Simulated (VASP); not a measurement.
The system is NbRh.

```
Rh Nb
1.0
     2.84200    0.00000    0.00000
     0.00000    2.84200    0.00000
     0.00000    0.00000    3.80900
Rh Nb
1 1
Cartesian
  1.4210 1.4210 1.9045
  0.0000 0.0000 0.0000
```

Base run:

```yaml
Program: VASP 6.6.1
Functional: MS2
Potentials_or_basis: VASP PAW PBE potentials, release 64 (Rh_pv, Nb_sv)
Cutoff: 520 eV
k_mesh: 9 × 9 × 7
Occupations: fermi-dirac, width 0.05 eV
Spin: no spin polarisation
```

Its results: pressure 1.6 GPa.

Q: The run is repeated on the same cell with these changes: functional from MS2 to TPSS; further incar settings from ALGO = Normal; EDIFF = 1e-07 to ALGO = Normal; EDIFF = 1e-06. What comes out?

A: Pressure 3.9 GPa.

Caveats: the PAW data sets were made with another functional, which shifts forces and pressure a little.

Timing: of two timed runs behind this (inputs of 2 atoms), the shorter took 3.3 min of wall time and the longer 4.9 min, on one MPI rank of Intel Xeon Platinum 8259CL (Skylake/Cascade Lake). The hosts were shared with other jobs.
